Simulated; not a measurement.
**HfO2: what 5 defects on Hf sites do to their neighbours**

Host: HfO2 (baddeleyite type, P2_1/c), a cell from the COD. Each run holds one defect in a supercell and relaxes the ions at the host's lattice; DFT with the program (plane waves and PAW, scalar-relativistic, PBE). Charged cells have a uniform background.

Question: How do the neighbours respond to each defect?

Answer: 

| defect | cell charge | atoms in the cell | neighbours in the host (Å) | after relaxing (Å) | change (%) | gap on the mesh (eV) |
| --- | --- | --- | --- | --- | --- | --- |
| Ti for Hf | 0 | 48 | 7 O at 2.03–2.25 | 1.88–2.30 | -2.4 | 2.9 |
| Nb for Hf | +1 | 48 | 7 O at 2.03–2.25 | 1.93–2.23 | -3.0 | 3.1 |
| La for Hf | -1 | 48 | 7 O at 2.03–2.25 | 2.23–2.43 | +9.5 | 4.1 |
| Ce for Hf | 0 | 48 | 7 O at 2.03–2.25 | 2.13–2.37 | +5.3 | 2.2 |
| Ta for Hf | +1 | 48 | 7 O at 2.03–2.25 | 1.95–2.19 | -3.2 | 3.7 |

The neighbours move outwards for La for Hf (-1) and Ce for Hf. They move inwards for Ti for Hf, Nb for Hf (+1) and Ta for Hf (+1). The widest shell is that of La for Hf (-1) (+9.5 %), the tightest that of Ta for Hf (+1) (-3.2 %). Over the substituted atoms the rank correlation of the mean distance with the covalent radius of the new atom is 0.60; the charge of the cells differs too.

The perfect cells hold 48 atoms, so the defects feel their images. The calculated pressure of the neutral cells reaches 8 GPa. The atoms started on their sites, so minima off the site may be missed. Runs in which the defect rebuilt its surroundings (a neighbour moved by more than 0.75 Å, or the shell split) are left out, so the table shows the tamer cases.

Time and hardware: 5 timed runs behind this (inputs of 48 atoms) took 7.2 to 20 min of wall time each (median 9.9 min), on 4 threads of various Arm Neoverse and Intel Xeon processors. Launch command: `dft run input.yaml --threads 4 --pin off --max-ram 8192MiB --backend cpu --events-out ev --progress --plain --runs-dir out`. The machines were shared, and the program was a development build.
